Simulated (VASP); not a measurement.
# In2Au (Fm-3m) in VASP: reference runs, part 3 of 3

VASP 6.6.1. Earlier steps stand in the parts before.

### Step 4. Equation of state, PBE, 21.53 Å³/atom (volume scaled by 0.94)

Input file INCAR:

```
SYSTEM = In2Au
  PREC = Accurate
  ENCUT = 520
  EDIFF = 1E-7
  ISMEAR = -1
  SIGMA = 0.05
  LREAL = .False.
  LASPH = .True.
  NELM = 80
  ALGO = Normal
  ISIF = 2
  LWAVE = .False.
  LCHARG = .False.
  GGA = PE
  NBANDS = 26
```

Input file KPOINTS:

```
Automatic mesh
0
Gamma
  7 7 7
  0 0 0
```

Input file POSCAR:

```
In2Au
1.0
    0.0000000000      3.1846344394      3.1846344394
    3.1846344394      0.0000000000      3.1846344394
    3.1846344394      3.1846344394      0.0000000000
Au In
1 2
Direct
    0.0000000000      0.0000000000      0.0000000000
    0.7500000000      0.7500000000      0.7500000000
    0.2500000000      0.2500000000      0.2500000000
```

On the command line:

```console
$ cat potpaw_PBE.64/Au/POTCAR potpaw_PBE.64/In_d/POTCAR > POTCAR
$ mpirun -np 1 vasp_std > vasp.out
```

Results (log left out):

```yaml
Free_energy: -8.7376 eV
Pressure: 12.0 GPa
Band_gap_on_the_k_mesh: none (metal or under the smearing width)
```

### Step 5. Equation of state, PBE, 21.99 Å³/atom (volume scaled by 0.96)

Input file INCAR:

```
SYSTEM = In2Au
ALGO = Normal
EDIFF = 1E-7
ENCUT = 520
GGA = PE
ISIF = 2
ISMEAR = -1
LASPH = .True.
LCHARG = .False.
LREAL = .False.
LWAVE = .False.
NBANDS = 26
NELM = 80
PREC = Accurate
SIGMA = 0.05
```

Input file KPOINTS:

```
k-points
0
Gamma
  7 7 7
  0 0 0
```

Input file POSCAR:

```
In2Au
1.0
    0.0000000000      3.2070621815      3.2070621815
    3.2070621815      0.0000000000      3.2070621815
    3.2070621815      3.2070621815      0.0000000000
Au In
1 2
Direct
    0.0000000000      0.0000000000      0.0000000000
    0.7500000000      0.7500000000      0.7500000000
    0.2500000000      0.2500000000      0.2500000000
```

Potentials or basis: VASP PAW PBE potentials, release 64 (Au, In_d).

On the command line:

```console
$ cat potpaw_PBE.64/Au/POTCAR potpaw_PBE.64/In_d/POTCAR > POTCAR
$ mpirun -np 1 vasp_std > vasp.out
```

OUTCAR:

```text
SYSTEM = In2Au
   EDIFF = 1E-7
   ENCUT = 520
   GGA = PE
   ISIF = 2
   ISMEAR = -1
   LASPH = .True.
   LREAL = .False.
   NELM = 80
   PREC = Accurate

 Found     20 irreducible k-points:

 Following reciprocal coordinates:
            Coordinates               Weight
  0.000000  0.000000  0.000000      1.000000
  0.142857  0.000000  0.000000      8.000000
  0.285714  0.000000  0.000000      8.000000
  0.428571  0.000000  0.000000      8.000000
[... 253 lines left out ...]

  FORCE on cell =-STRESS in cart. coord.  units (eV):
  Direction    XX          YY          ZZ          XY          YZ          ZX
  --------------------------------------------------------------------------------------
  -------------------------------------------------------------------------------------
  Total        3.9940584      3.9940584      3.9940584      0.0000000      0.0000000     -0.0000000
  in kB       97.0002504     97.0002504     97.0002504      0.0000000      0.0000000     -0.0000000
  external PRESSURE =      97.0002504 kB  Pullay stress =       0.0000000 kB

 VOLUME and BASIS-vectors are now :
 -----------------------------------------------------------------------------
  energy-cutoff  :      520.00
  volume of cell :       65.97
      direct lattice vectors                 reciprocal lattice vectors
     0.000000000  3.207062181  3.207062181    -0.155905926  0.155905926  0.155905926
     3.207062181  0.000000000  3.207062181     0.155905926 -0.155905926  0.155905926
     3.207062181  3.207062181  0.000000000     0.155905926  0.155905926 -0.155905926

 POSITION                                       TOTAL-FORCE (eV/Angst)
 -----------------------------------------------------------------------------------
      0.00000      0.00000      0.00000        -0.000000      0.000000      0.000000
      4.81059      4.81059      4.81059        -0.000000     -0.000000     -0.000000
      1.60353      1.60353      1.60353         0.000000      0.000000      0.000000
 -----------------------------------------------------------------------------------
    total drift:                                0.000000      0.000000      0.000000

  FREE ENERGIE OF THE ION-ELECTRON SYSTEM (eV)
  ---------------------------------------------------
  free  energy   TOTEN  =        -8.8310247579 eV

  energy  without entropy=       -8.8204708617  energy(sigma->0) =       -8.82574781
```

OSZICAR:

```text
N       E                     dE             d eps       ncg     rms          rms(c)
DAV:   1     0.344868019233E+03    0.34487E+03   -0.17858E+04  1040   0.193E+03
DAV:   2     0.208854426015E+02   -0.32398E+03   -0.31160E+03  1050   0.445E+02
DAV:   3    -0.856614831630E+01   -0.29452E+02   -0.28993E+02  1160   0.148E+02
DAV:   4    -0.947712813651E+01   -0.91098E+00   -0.90887E+00  1262   0.259E+01
DAV:   5    -0.951766550656E+01   -0.40537E-01   -0.40535E-01  1534   0.498E+00    0.874E+00
DAV:   6    -0.889179757290E+01    0.62587E+00   -0.23662E+00  1120   0.122E+01    0.500E+00
DAV:   7    -0.884635794941E+01    0.45440E-01   -0.12754E-01  1422   0.449E+00    0.286E+00
DAV:   8    -0.883157006803E+01    0.14788E-01   -0.33461E-02  1352   0.226E+00    0.290E-01
DAV:   9    -0.883083583868E+01    0.73423E-03   -0.49464E-03  1384   0.105E+00    0.216E-01
DAV:  10    -0.883098877722E+01   -0.15294E-03   -0.58297E-04  1196   0.241E-01    0.409E-02
DAV:  11    -0.883101225203E+01   -0.23475E-04   -0.25377E-05  1286   0.382E-02    0.138E-02
DAV:  12    -0.883102403108E+01   -0.11779E-04   -0.13596E-05  1080   0.214E-02    0.691E-03
DAV:  13    -0.883102475273E+01   -0.72165E-06   -0.14925E-06  1012   0.960E-03    0.164E-03
DAV:  14    -0.883102475786E+01   -0.51323E-08   -0.13388E-07   862   0.376E-03
   1 F= -.88310248E+01 E0= -.88257478E+01  d E =-.105539E-01
```

stdout:

```text
POSCAR found type information on POSCAR AuIn
 POSCAR found :  2 types and       3 ions
 scaLAPACK will be used
 LDA part: xc-table for (Slater+PW92), standard interpolation
 POSCAR, INCAR and KPOINTS ok, starting setup
 FFT: planning ... GRIDC
 FFT: planning ... GRID_SOFT
 FFT: planning ... GRID
 WAVECAR not read
 entering main loop
```

Hardware: 1 thread of Intel Xeon Platinum 8488C (Sapphire Rapids), shared host.

Results:

```
Free energy            : -8.8310 eV
Pressure               : 9.7 GPa
Band gap on the k mesh : none (metal or under the smearing width)
```

### Step 6. Equation of state, PBE, 22.45 Å³/atom (volume scaled by 0.98)

Input file INCAR:

```
SYSTEM = In2Au
PREC = Accurate
ENCUT = 520
EDIFF = 1E-7
ISMEAR = -1
SIGMA = 0.05
LREAL = .False.
LASPH = .True.
NELM = 60
ALGO = Normal
ISIF = 2
LWAVE = .False.
LCHARG = .False.
GGA = PE
NBANDS = 26
```

Input file KPOINTS:

```
Automatic mesh
0
Gamma
  7 7 7
  0 0 0
```

Input file POSCAR:

```
In2Au
1.0
    0.0000000000      3.2291805506      3.2291805506
    3.2291805506      0.0000000000      3.2291805506
    3.2291805506      3.2291805506      0.0000000000
Au In
1 2
Direct
    0.0000000000      0.0000000000      0.0000000000
    0.7500000000      0.7500000000      0.7500000000
    0.2500000000      0.2500000000      0.2500000000
```

Potentials or basis: VASP PAW PBE potentials, release 64 (Au, In_d).

On the command line:

```console
$ cat potpaw_PBE.64/Au/POTCAR potpaw_PBE.64/In_d/POTCAR > POTCAR
$ mpirun -np 1 vasp_std > vasp.out
```

It converged, with:

- Free energy: -8.9062 eV
- Pressure: 7.7 GPa
- Band gap on the k mesh: none (metal or under the smearing width)

### Step 7. Equation of state, PBE, 23.36 Å³/atom (volume scaled by 1.02)

Input file INCAR:

```
SYSTEM = In2Au
PREC = Accurate
ENCUT = 520
EDIFF = 1E-7
ISMEAR = -1
SIGMA = 0.05
LREAL = .FALSE.
LASPH = .TRUE.
NELM = 80
ALGO = Normal
ISIF = 2
LWAVE = .FALSE.
LCHARG = .FALSE.
GGA = PE
NBANDS = 26
```

Input file KPOINTS:

```
Automatic mesh
0
G
  7 7 7
  0 0 0
```

Input file POSCAR:

```
In2Au
1.0
    0.0000000000      3.2725304288      3.2725304288
    3.2725304288      0.0000000000      3.2725304288
    3.2725304288      3.2725304288      0.0000000000
Au In
1 2
Direct
    0.0000000000      0.0000000000      0.0000000000
    0.7500000000      0.7500000000      0.7500000000
    0.2500000000      0.2500000000      0.2500000000
```

On the command line:

```console
$ cat potpaw_PBE.64/Au/POTCAR potpaw_PBE.64/In_d/POTCAR > POTCAR
$ mpirun -np 1 vasp_std > vasp.out
```

It converged, with:

```yaml
Free_energy: -9.0111 eV
Pressure: 4.5 GPa
Band_gap_on_the_k_mesh: none (metal or under the smearing width)
```

### Step 8. Equation of state, PBE, 23.82 Å³/atom (volume scaled by 1.04)

Input file INCAR:

```
SYSTEM = In2Au
  ALGO = Normal
  EDIFF = 1E-7
  ENCUT = 520
  GGA = PE
  ISIF = 2
  ISMEAR = -1
  LASPH = .TRUE.
  LCHARG = .FALSE.
  LREAL = .FALSE.
  LWAVE = .FALSE.
  NBANDS = 26
  NELM = 60
  PREC = Accurate
  SIGMA = 0.05
```

Input file KPOINTS:

```
k-points
0
G
  7 7 7
  0 0 0
```

Input file POSCAR:

```
In2Au
1.0
    0.0000000000      3.2937812218      3.2937812218
    3.2937812218      0.0000000000      3.2937812218
    3.2937812218      3.2937812218      0.0000000000
Au In
1 2
Direct
    0.0000000000      0.0000000000      0.0000000000
    0.7500000000      0.7500000000      0.7500000000
    0.2500000000      0.2500000000      0.2500000000
```

On the command line:

```console
$ cat potpaw_PBE.64/Au/POTCAR potpaw_PBE.64/In_d/POTCAR > POTCAR
$ mpirun -np 1 vasp_std > vasp.out
```

Hardware: 1 thread of Intel Xeon Platinum 8488C (Sapphire Rapids), shared host.

The run converged. Its results:

```yaml
Free_energy: -9.0451 eV
Pressure: 3.2 GPa
Band_gap_on_the_k_mesh: none (metal or under the smearing width)
```

### Step 9. Equation of state, PBE, 24.28 Å³/atom (volume scaled by 1.06)

Input file INCAR:

```
PREC = Accurate
ENCUT = 520
EDIFF = 1E-7
ISMEAR = -1
SIGMA = 0.05
LREAL = F
LASPH = T
NELM = 100
ALGO = Normal
ISIF = 2
LWAVE = F
LCHARG = F
GGA = PE
NBANDS = 26
```

Input file KPOINTS:

```
Automatic mesh
0
Gamma
  7 7 7
```

Input file POSCAR:

```
In2Au
1.0
    0.0000000000      3.3147612857      3.3147612857
    3.3147612857      0.0000000000      3.3147612857
    3.3147612857      3.3147612857      0.0000000000
Au In
1 2
Direct
    0.0000000000      0.0000000000      0.0000000000
    0.7500000000      0.7500000000      0.7500000000
    0.2500000000      0.2500000000      0.2500000000
```

Potentials or basis: VASP PAW PBE potentials, release 64 (Au, In_d).

On the command line:

```console
$ cat potpaw_PBE.64/Au/POTCAR potpaw_PBE.64/In_d/POTCAR > POTCAR
$ mpirun -np 1 vasp_std > vasp.out
```

Hardware: 1 thread of Intel Xeon Platinum 8488C (Sapphire Rapids), shared host.

Results (log left out):

```yaml
Free_energy: -9.0682 eV
Pressure: 2.0 GPa
Band_gap_on_the_k_mesh: none (metal or under the smearing width)
```

### Step 10. Equation of state, PBE

No new run: the results of the series are fitted here.

Results:

```yaml
Equilibrium_volume: "25.42 Å³/atom (rough: see the caveat)"
Bulk_modulus: 40 GPa (rough)
```

Energy against volume, from the lowest point:
| volume (Å³/atom) | energy (meV/atom) |
| --- | --- |
| 21.532 | 110.20 |
| 21.990 | 79.06 |
| 22.448 | 54.00 |
| 22.907 | 34.27 |
| 23.365 | 19.02 |
| 23.823 | 7.70 |
| 24.281 | 0.00 |

Caveat: the fit is doubtful: noisy points or a state that changes with volume; the minimum lies near or beyond the end of the volumes run. The run has no spin-orbit coupling, so splittings on Au are missing.

### Step 11. The runs side by side

```csv
task,cell,gap on the mesh (eV),pressure (GPa)
single point,as given,none,6.0
single point,"atoms moved at random, drawn with an rms of 0.05 Å",none,6.3
equation of state,as given,-,-
```

Alike in all rows: level PBE; potentials or basis VASP PAW PBE potentials, release 64 (Au, In_d); no spin polarisation; k mesh 7 × 7 × 7; cutoff (eV) 520; smearing fermi-dirac 0.05 eV.

Caveats: the fit is doubtful: noisy points or a state that changes with volume (some runs); the minimum lies near or beyond the end of the volumes run (some runs).

Total energies depend on the potentials used, so only differences within one code and one set of settings carry meaning.
